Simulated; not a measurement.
# Sb: stiffness from a series of strains

```yaml
crystal:
  lattice:
    - [2.15060, 1.24165, 3.74400]
    - [-2.15060, 1.24165, 3.74400]
    - [0.00000, -2.48330, 3.74400]
  atoms:
    - { symbol: Sb, position: [0.23364, 0.23364, 0.23364] }
    - { symbol: Sb, position: [0.76636, 0.76636, 0.76636] }
```

Atom numbers follow the list: Sb1, Sb2.

The structure is an experimental refinement, used without relaxation.

No spin–orbit coupling, which matters for the heavy atoms here.

Level of theory: DFT, PBE, all-electron LAPW, scalar-relativistic.

Numerical set-up: a Γ-centred 9×9×9 k mesh, Fermi–Dirac smearing of 0.05 eV, basis error target 0.5 meV/atom, no spin polarisation.

The strain is applied along the Cartesian axes of the cell as listed (γ is the engineering shear, twice εxy = εyz = εzx). Fractional coordinates are held (clamped ions).

σ is the change of stress from the unstrained cell, whose pressure is 3.13 GPa (positive in compression); in σ tension is positive, so slopes are stress–strain coefficients at that pressure. In a metal the k mesh adds noise.

Only quantities that a quadratic follows smoothly over the whole series are listed; rougher ones are left out.

| γ | σxy (GPa) | σyz (GPa) |
| --- | --- | --- |
| -0.0300 | -0.22 | -1.90 |
| -0.0200 | -0.14 | -1.27 |
| 0.0000 | 0.00 | 0.00 |
| 0.0100 | 0.06 | 0.62 |
| 0.0200 | 0.12 | 1.21 |
| 0.0300 | 0.18 | 1.78 |

(1) Fit the series and read off the stiffness at zero strain.

(2) One run, at γ = -0.0100, is withheld. Predict its row.

Results:

(1) Least-squares fits y = p0 + p1 x + p2 x² to the rows give σxy (GPa): p1 = 6.61, p2 = -20; σyz (GPa): p1 = 61.6, p2 = -71.

(2) The fits give -0.07, -0.62; the run gave -0.07, -0.63.

Time and hardware: 7 timed runs behind this (inputs of 2 atoms) took 35 s to 2 min of wall time each (median 66 s), on one thread of Intel Xeon 6975P-C (Granite Rapids) or Intel Xeon Platinum 8375C (Ice Lake), where recorded. Launch command of the longest: `dft run input.yaml --threads 1 --pin off --max-ram 3072MiB --backend cpu --events-out ev --progress --plain --runs-dir out`. Some hosts were shared, and the program was a development build.
